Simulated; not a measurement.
LaBi:

```
CELL_PARAMETERS angstrom
0.00000 3.28250 3.28250
3.28250 0.00000 3.28250
3.28250 3.28250 0.00000
ATOMIC_POSITIONS crystal
Bi 0.50000 0.50000 0.50000
La 0.00000 0.00000 0.00000
```

* Program: an electronic-structure code
* Task: relaxation of cell and atoms
* Functional: LDA
* Potentials or basis: all-electron LAPW, relativistic spinors
* Basis error allowed: 0.001 eV/atom
* k mesh: 5 × 5 × 5
* Occupations: fermi-dirac, width 0.05 eV
* Spin: spin-orbit coupling, no magnetisation

At the start: volume 35.37 Å³/atom.

Question: Where does the relaxation end?

Answer: Over 5 steps the energy falls by 7.0 meV/atom and the volume is 34.17 Å³/atom (-3.4 %); space group Fm-3m (No. 225, to 0.05 Å).

Step by step:
```tsv
step	energy change (eV)	largest force (eV/Å)	volume (Å³)
1	0.0000	0.0000	70.74
2	-0.0083	0.0000	66.89
3	-0.0140	0.0000	68.43
4	-0.0141	0.0000	68.35
5	-0.0141	0.0000	68.35
```

Final structure:
```
CELL_PARAMETERS angstrom
0.00000 3.24508 3.24508
3.24508 0.00000 3.24508
3.24508 3.24508 0.00000
ATOMIC_POSITIONS crystal
Bi 0.50000 0.50000 0.50000
La 0.00000 0.00000 0.00000
```

Caveat: the k mesh is thin for a metal, which can move the energy by tens of meV per atom.

The LDA cell relaxation with spin-orbit coupling behind this (2 atoms in its input) took 93 s (wall time) on 2 threads of Arm Neoverse V1, with a peak memory of 0.47 GiB. Command: `dft run input.yaml --threads 2 --pin off --max-ram 6144MiB --backend cpu --events-out ev --progress --plain --runs-dir out`. The host was shared, and the program was a development build.
